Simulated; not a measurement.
# YMoClO4: reading a single point

```
Y Cl Mo O
1.0
     5.13569    3.63205    0.00000
     5.13569   -3.63205    0.00000
     2.02329    0.00000   -6.56456
Y Cl Mo O
2 2 2 8
Direct
  0.22105 0.22105 0.88962
  0.77895 0.77895 0.11038
  0.00979 0.00979 0.23778
  0.99021 0.99021 0.76222
  0.36315 0.36315 0.26920
  0.63685 0.63685 0.73080
  0.29580 0.29580 0.53380
  0.70420 0.70420 0.46620
  0.45830 0.45830 0.79700
  0.54170 0.54170 0.20300
  0.50958 0.88778 0.84680
  0.11222 0.49042 0.15320
  0.49042 0.11222 0.15320
  0.88778 0.50958 0.84680
```

Method: PBE, no spin polarisation; PAW, plane waves to 420 eV, 5×5×4 Γ-centred mesh, fermi-dirac occupations (width 0.1 eV), atoms fixed.

**Question.** What is the band gap?

**Answer.** The gap is 2.73 eV, indirect (the least direct gap found is 3.06 eV). A semilocal functional usually gives too small a gap.

**Question.** Which orbitals make up the band edges?

**Answer.** Within 0.7 eV of the edges, the states project mainly on Cl p (78 %) and O p (18 %) below the gap and on Mo d (53 %) and O p (32 %) above it.

**Question.** What does the stress say?

**Answer.** The pressure is 1.0 GPa (compression positive), so with the atoms held at these fractions the cell would first expand.

**Question.** How is the charge shared?

**Answer.** Bader charges in e: Y +2.25, Mo +2.65, Cl -0.73, O -1.09 to -0.98. In the mean Mo gives up most and O takes most.

Origin: a database entry at a rescaled volume.

Cost: the run behind this (14 atoms in its input) took 1.8 min on one thread (processor not recorded). The program was a development build.
